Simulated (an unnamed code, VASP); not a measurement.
# InP in VASP and in the unnamed code

File INCAR:

```
ALGO     = Fast           # electronic algorithm
EDIFF    = 1E-6           # SCF threshold, eV
ENCUT    = 520            # plane-wave cutoff, eV
GGA      = PE             # functional
ISIF     = 2              # what is computed and relaxed
ISMEAR   = 0              # smearing method
LASPH    = T              # aspherical terms in the spheres
LCHARG   = F              # write CHGCAR
LREAL    = F              # projectors in reciprocal space
LWAVE    = F              # write WAVECAR
NBANDS   = 16             # bands
NELM     = 100            # most SCF steps
PREC     = Accurate       # precision mode
SIGMA    = 0.05           # smearing width, eV
```

The input KPOINTS:

```
k-points
0
Gamma
  10 10 10
```

Contents of POSCAR:

```
InP
1.0
   -0.6350808465      2.6498200837      2.6498200837
    2.6498200837     -0.6350808465      2.6498200837
    2.6498200837      2.6498200837     -0.6350808465
In P
1 1
Direct
    0.0000000000      0.0000000000      0.0000000000
    0.7500000000      0.7500000000      0.7500000000
```

Input for the unnamed code:

```yaml
crystal:
  lattice:
    - [-0.6350808465, 2.6498200837, 2.6498200837]
    - [2.6498200837, -0.6350808465, 2.6498200837]
    - [2.6498200837, 2.6498200837, -0.6350808465]
  atoms:
    - { symbol: In, position: [0.0, 0.0, 0.0] }
    - { symbol: P, position: [0.75, 0.75, 0.75] }
basis:
  ecutwfc: 420
kpoints:
  mp_grid: { grid: [10, 10, 10] }
hamiltonian:
  xc: pbe
scf:
  occupations: { method: gaussian, width: 0.05 }
output:
  forces: true
  stress: true
  eigenvalues: true
```

Alike in both runs: task single point; functional PBE; k mesh 10 × 10 × 10; occupations gaussian, width 0.05 eV; no spin polarisation.

|  | VASP | unnamed code |
| --- | --- | --- |
| version | VASP 6.6.1 | unnamed code |
| potentials or method | VASP PAW PBE potentials, release 64 (In_d, P) | scalar-relativistic, plane waves, PAW |
| plane-wave cutoff (eV) | 520 | 420 |
| valence electrons in the cell | 18 | 18 |

|  | VASP | unnamed code | unnamed code less VASP |
| --- | --- | --- | --- |
| gap on the k mesh at the Fermi level (eV) | none | none | - |
| pressure (GPa) | 19.8 | 20.3 | +0.43 |
| largest component of the traceless stress (GPa) | 25.89 | 26.35 | +0.456 |
| rms of the force components (eV/Å) | 5.519 | 5.637 | +0.1181 |

Atom by atom the forces differ by 0.118 eV/Å (rms over components). A gap of «none» marks a metal or a gap that the smearing closes.

Caveats: so large a pressure means that the cell lies far from this level's equilibrium, or that cutoff or potentials fall short (VASP); forces of over 1 eV/Å show positions far from the minimum, so gaps and moduli don't describe the material at rest.

Cost of the runs:

|  | VASP | unnamed code |
| --- | --- | --- |
| wall time | not given | 3.9 s |
| run on | 1 core | 1 thread |
| processor | AMD EPYC 9R45 (Zen 5) | Intel Xeon 6975P-C (Granite Rapids) |
| launch command | `mpirun -np 1 vasp_std > vasp.out` | `dft run input.yaml --threads 1 --pin off --max-ram 2560MiB --backend cpu --events-out ev --progress --plain --runs-dir out` |

Each time is that of a single run on a shared host, so it is rough. A run may also have computed things that aren't shown. The unnamed code was a development build. These times show the scale of the cost.
